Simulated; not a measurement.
AlN: from supercell energies to defect levels (C on the N site)

Method: DFT PBE, scalar-relativistic, plane waves, PAW. Run with 420 eV cutoff, 2×2×2 k-mesh, shifted by half a step, Gaussian smearing of 0.01 eV, collinear spin in charge 0 alone.

Host crystal, relaxed:

```
Al N
1.0
     0.00000    2.20159    2.20159
     2.20159    0.00000    2.20159
     2.20159    2.20159    0.00000
Al N
1 1
Cartesian
  0.0000 0.0000 0.0000
  3.3024 3.3024 3.3024
```

The C on the N site was set at (0.750, 0.750, 0.750) of the host cell, in a supercell of 32 sites (341 Å³), relaxed at fixed cell in each charge q. The host's Kohn–Sham gap is 3.31 eV and its static dielectric constant 8.7 (mean). For each charge: the supercell's free energy over the neutral one with q electrons exchanged at the valence band top, F(q) − F(0) + qE_v; the image-charge term; and the term that aligns the potential far from the defect with the host's.

| q | F(q) − F(0) + qE_v (eV) | image charge (eV) | alignment (eV) |
| --- | --- | --- | --- |
| +1 | -0.263 | 0.344 | -0.202 |
| 0 | 0.000 | 0.000 | 0.000 |
| -1 | 0.654 | 0.344 | -0.030 |

Q: Add the terms and find the levels between neighbouring charges, ε(q/q′) = [A(q′) − A(q)]/(q − q′), with and without the two corrections.

A: A(q): -0.121 eV for +1, 0.000 eV for 0, 0.968 eV for -1.
```json
{"level": "(+1/0)", "corrected (eV over E_v)": "0.12", "uncorrected (eV)": "0.26"}
{"level": "(0/-1)", "corrected (eV over E_v)": "0.97", "uncorrected (eV)": "0.65"}
```

As a check, a point charge in a simple cubic cell of this volume has q²αe²/(2εL) = 0.338 q² eV (e² = 14.40 eV Å, α = 2.837, L = 6.99 Å); the shape of the real cell can change it somewhat. The term grows as q², so it pushes donor levels down and acceptor levels up. The program doubts the alignment for q = +1, -1, so levels beside it are uncertain by about that term.

Q: Which of these charges is lowest with the Fermi level at the valence band top, at mid-gap and at the conduction band bottom?

A: The line A(q) + qE_F that lies lowest gives the charge: +1 at E_F = 0.00 eV, -1 at E_F = 1.66 eV, -1 at E_F = 3.31 eV. In charge +1, 0 the cell has partly filled levels, from a carrier spread over the host's bands, a defect level that the small cell broadens into a band, or a degenerate defect level that the symmetric start can't split, so the levels beside it are doubtful. Without the alignment that the program doubts, the level (+1/0) would lie at -0.08 eV, outside the gap, so these runs don't decide whether the defect changes charge there. Charges beyond those computed could lie lower near the band edges.

Q: The neutral defect forms at 4.91 eV with atoms taken from and returned to the elements. What are the formation energies at those three Fermi levels, and what share of sites would hold the defect at 1200 K with E_F at mid-gap, if the host still stood at that temperature?

A: E_f = E_f(0) + A(q) + qE_F = 4.79, 4.22, 2.56 eV. In the dilute limit the share is exp(−E_f/k_BT) = exp(−4.218/0.1034) = 1.9×10⁻¹⁸, leaving out degeneracy and vibrational entropy. Both elements stand at their elemental potentials, a limit that the host or competing compounds often put out of reach. The small cell and the narrow Kohn–Sham gap leave errors of tenths of an eV or more, which change the share by orders of magnitude.

This zinc-blende form isn't the usual stable structure of the compound.

Cost: 7 of the runs behind this took 1.1 to 29 s of wall time each (median 4 s), on 1 to 4 threads of AMD EPYC 9R45 (Zen 5), where recorded. Among them: PBE single point, 1.1 s on 4 threads; PBE relaxation (3 runs), 14 to 29 s each on 4 threads. Launch command of the longest: `dft run input.yaml --threads 4 --pin off --max-ram 6144MiB --backend cpu --events-out ev --progress --plain --runs-dir out`. Each time covers all that its run computed. Some machines were shared with other jobs. The program was a development build.
